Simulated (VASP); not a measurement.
Runs of VASP 6.6.1 on TeO2. The structure is tetragonal, space group P4_32_12 (No. 96). Conventional cell: a = 4.816 Å, b = 4.816 Å, c = 7.436 Å, α = 90.00°, β = 90.00°, γ = 90.00°. Te (site symmetry 2) has 4 O at 1.92 to 2.13 Å as nearest neighbours. O (site symmetry 1) is surrounded by 2 Te at 1.92 to 2.13 Å. Measurements of this composition are mostly on another form, of space group No. 92.

```csv
level,potentials or basis,k mesh,cutoff (eV),smearing,further INCAR settings,gap on the mesh (eV),pressure (GPa),largest force (eV/Å)
r2SCAN,"VASP PAW PBE potentials, release 64 (Te, O)",4 × 4 × 4,520,gaussian 0.02 eV,ALGO = Normal; EDIFF = 1e-06,3.32,-1.2,(b)
PBEsol,"VASP PAW PBE potentials, release 64 (Te, O)",6 × 6 × 4,520,gaussian 0.02 eV,ALGO = Fast; EDIFF = 1e-06,2.92,0.2,0.01
PBEsol,"VASP PAW PBE potentials, release 64 (Te, O)",4 × 4 × 4,700,gaussian 0.02 eV,ALGO = Fast; EDIFF = 1e-06,2.88,0.0,-
PBEsol,"VASP PAW PBE potentials, release 64 (Te, O_h)",4 × 4 × 4,900,gaussian 0.02 eV,ALGO = Fast; EDIFF = 1e-06,2.88,-0.3,(a)
PBEsol,"VASP PAW PBE potentials, release 64 (Te, O)",4 × 4 × 4,520,gaussian 0.5 eV,ALGO = Fast; EDIFF = 1e-06,2.88,0.2,0.01
```

Alike in all rows: task single point; no spin polarisation; cell as given.

Q: Estimate the missing entries.

A: (a) 0.06; (b) 0.59.

Caveats: the PAW data sets were made with another functional, which shifts forces and pressure a little; spin-orbit coupling is left out, which moves the levels of the heavy elements; the cutoff is under 1.25 times the usual one of these potentials, so pressure, stress and relaxed cells hold a basis-set (Pulay) error (some runs).

A k mesh can miss the band edges, and the runs leave out spin-orbit coupling on Te.

Wall times with 12 atoms in the input: PBEsol single point (4 runs), 77 s to 3.9 min each; r2SCAN single point, 4.1 min. They ran on one MPI rank of Intel Xeon 6975P-C (Granite Rapids). Launch command: `mpirun -np 1 vasp_std > vasp.out`. The times give a sense of scale, and aren't a controlled comparison. The hosts were shared with other jobs.
